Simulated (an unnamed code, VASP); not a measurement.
MoSe2 in VASP and in the unnamed code

```
Se Mo
1.0
     3.28246    0.00000    0.00000
    -1.64123    2.84269    0.00000
     0.00000    0.00000   32.69597
Se Mo
2 1
Direct
  0.33333 0.66667 0.44877
  0.33333 0.66667 0.55123
  0.66667 0.33333 0.50000
```

Alike in both runs: functional PBE; dispersion D3(BJ); k mesh 9 × 9 × 1; occupations gaussian, width 0.02 eV; no spin polarisation.

The unnamed code relaxed the structure, and its values are those at the end. VASP's run is a single point on that final structure, the one shown.

```csv
,VASP,unnamed code
version,VASP 6.6.1,unnamed code
potentials or method,"VASP PAW PBE potentials, release 64 (Se, Mo_sv)","scalar-relativistic, plane waves, PAW"
plane-wave cutoff (eV),520,420
valence electrons in the cell,26,46
```

VASP gave:

| Item | Value |
| --- | --- |
| gap on the k mesh at the Fermi level (eV) | 1.55 |
| least direct gap on the mesh (eV) | 1.55 |
| rms of the force components (eV/Å) | 0.017 |

**Question.** Estimate the unnamed code's values.

**Answer.** gap on the k mesh at the Fermi level (eV): 1.55; least direct gap on the mesh (eV): 1.55; rms of the force components (eV/Å): 0.000.

The two sets of potentials don't hold the same shells in valence.
